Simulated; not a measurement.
## An input for KBr with Li replacing K

```yaml
crystal:
  lattice:
    - [0.0, 8.086998, 8.086998]
    - [8.086998, 0.0, 8.086998]
    - [8.086998, 8.086998, 0.0]
  atoms:
    - { symbol: Li, position: [0.0, 0.0, 0.0] }
    - { symbol: K, position: [0.5, 0.0, 0.0] }
    - { symbol: K, position: [0.0, 0.5, 0.0] }
    - { symbol: K, position: [0.0, 0.0, 0.5] }
    - { symbol: K, position: [0.25, 0.25, 0.25] }
    - { symbol: K, position: [0.5, 0.5, 0.0] }
    - { symbol: K, position: [0.5, 0.0, 0.5] }
    - { symbol: K, position: [0.75, 0.25, 0.25] }
    - { symbol: K, position: [0.0, 0.5, 0.5] }
    - { symbol: K, position: [0.25, 0.75, 0.25] }
    - { symbol: K, position: [0.25, 0.25, 0.75] }
    - { symbol: K, position: [0.5, 0.5, 0.5] }
    - { symbol: K, position: [0.75, 0.75, 0.25] }
    - { symbol: K, position: [0.75, 0.25, 0.75] }
    - { symbol: K, position: [0.25, 0.75, 0.75] }
    - { symbol: K, position: [0.75, 0.75, 0.75] }
    - { symbol: Br, position: [0.125, 0.125, 0.125] }
    - { symbol: Br, position: [0.625, 0.125, 0.125] }
    - { symbol: Br, position: [0.125, 0.625, 0.125] }
    - { symbol: Br, position: [0.125, 0.125, 0.625] }
    - { symbol: Br, position: [0.375, 0.375, 0.375] }
    - { symbol: Br, position: [0.625, 0.625, 0.125] }
    - { symbol: Br, position: [0.625, 0.125, 0.625] }
    - { symbol: Br, position: [0.875, 0.375, 0.375] }
    - { symbol: Br, position: [0.125, 0.625, 0.625] }
    - { symbol: Br, position: [0.375, 0.875, 0.375] }
    - { symbol: Br, position: [0.375, 0.375, 0.875] }
    - { symbol: Br, position: [0.625, 0.625, 0.625] }
    - { symbol: Br, position: [0.875, 0.875, 0.375] }
    - { symbol: Br, position: [0.875, 0.375, 0.875] }
    - { symbol: Br, position: [0.375, 0.875, 0.875] }
    - { symbol: Br, position: [0.875, 0.875, 0.875] }
kpoints:
  mp_grid: { grid: [2, 2, 2] }
scf:
  occupations: { method: fermi_dirac, width: 0.01 }
  max_iter: 75
hamiltonian:
  xc: pbe
  pseudopotentials: { kind: paw }
output:
  forces: true
  stress: true
  populations: true
  efg:
    quadrupole_moments_barn: { Li: -0.0401, K: 0.0603, Br: 0.2579 }
    contact_densities: true
basis:
  ecutwfc: "520 ev"
```

```sh
dft run input.yaml --threads 1 --pin off --max-ram 3072MiB --backend cpu --events-out ev --progress --plain --runs-dir out
```

Q: What happens when this input is run?

A: The input was rejected before any iteration. The input holds a cutoff in the wrong unit. The program says:

```
Error: YAML parse error: error: line 55 column 12: unknown unit factor `ev` — a unit is read by its exact case: `eV` is a unit here, `ev` is not
  --> <input>:55:12
   |
53 |     contact_densities: true
54 | basis:
55 |   ecutwfc: "520 ev"
   |            ^ unknown unit factor `ev` — a unit is read by its exact case: `eV` is a unit here, `ev` is not
```

Against a sound input the change was `basis.ecutwfc`: not typed → 520 ev; `scf.max_iter`: not typed → 75.

With the sound settings the run converges and gives V_zz (10²¹ V/m²) K2 0.013 (η 0.81), K8 -0.089 (η 0.00), Br17 2.37 (η 0.00), Br21 0.073 (η 0.00), and under 0.004 at the other sites; a site carries the number of its first atom in the input. The defect repeats with the cell of 32 atoms, so it feels its images: sites between two images don't show the values beside a lone defect, and zeros or small values of η there can come from the images' arrangement. The neighbours have not yet relaxed around the defect (largest force 0.16 eV/Å), so a real crystal will differ.
